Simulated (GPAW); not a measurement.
Write an ASE script for GPAW 26.7.0 that does the following.

* Task: dielectric tensor
* Functional: LDA
* Potentials or basis: the program's PAW data sets (release 1.2.1) made for this functional
* Cutoff: 400 eV
* Basis: pw
* k mesh: 7 × 7 × 7
* Occupations: fermi-dirac, width 0.001 eV
* Spin: no spin polarisation
* Response ecut: 80 eV
* Maxiter: 150
* Response k mesh: 20 × 20 × 20
* Response bands: 24
* Kernels: ["RPA"]
* Coarser k mesh: 20 × 20 × 20

AlAs:

```
As Al
1.0
     0.00000    2.83040    2.83040
     2.83040    0.00000    2.83040
     2.83040    2.83040    0.00000
As Al
1 1
Cartesian
  4.2456 4.2456 4.2456
  0.0000 0.0000 0.0000
```

The input as run:

run.py

```python
import numpy as np
from ase import Atoms
from ase.dft.bandgap import bandgap
from ase.io import write
from gpaw import GPAW, PW
from gpaw.response.df import DielectricFunction

atoms = Atoms(['As', 'Al'],
              cell=[[0.0, 2.8304, 2.8304],
                    [2.8304, 0.0, 2.8304],
                    [2.8304, 2.8304, 0.0]],
              scaled_positions=[[0.75, 0.75, 0.75],
                                [0.0, 0.0, 0.0]],
              pbc=True)

calc = GPAW(mode=PW(400),
            xc='LDA',
            kpts={'size': (7, 7, 7), 'gamma': True},
            occupations={'name': 'fermi-dirac', 'width': 0.001},
            nbands=11,
            convergence={'density': 1e-06},
            maxiter=150,
            txt='gpaw.txt')
atoms.calc = calc
energy = atoms.get_potential_energy()
calc.write('gs.gpw')
write('result.traj', atoms)
print(f'Energy: {energy:.6f} eV')
print('Fermi level:', round(calc.get_fermi_level(), 4), 'eV')
print(f'Gap: {bandgap(calc)[0]:.4f} eV, direct: {bandgap(calc, direct=True)[0]:.4f} eV')

for size in [(20, 20, 20)]:
    name = 'x'.join(str(n) for n in size)
    dense = calc.fixed_density(kpts={'size': size, 'gamma': True},
                               nbands=30, convergence={'bands': 24, 'eigenstates': 1e-7},
                               update_fermi_level=True, txt=f'dense-{name}.txt')
    dense.write(f'{name}.gpw', mode='all')
    df = DielectricFunction(f'{name}.gpw', frequencies=np.array([0.0]), hilbert=False, eta=0.001,
                            ecut=80, nbands=24, intraband=False, txt=f'df-{name}.txt')
    for xc in ['RPA']:
        for direction in ['x', 'y', 'z', [0, 1, 1], [1, 0, 1], [1, 1, 0]]:
            e0, e = df.get_macroscopic_dielectric_constant(xc=xc, direction=direction)
            print(f'{name} {xc} {direction}: {e0:.4f} without, {e:.4f} with local fields')
```

Potentials or basis: the program's PAW data sets (release 1.2.1) made for this functional, pw.

Run with:

```sh
$ OMP_NUM_THREADS=1 python run.py
```

Results of the run:

```json
{
 "Band gap on the k mesh": "1.45 eV, indirect (least direct gap 1.87 eV)",
 "Electronic dielectric tensor (diagonal)": "8.89"
}
```

Caveat: the long-wavelength limit can be off by a per cent or two.

Wall time 3 min on 1 thread of Intel(R) Xeon(R) Processor @ 2.50GHz (Skylake/Cascade Lake), on a shared host, peak memory 0.4 GiB.
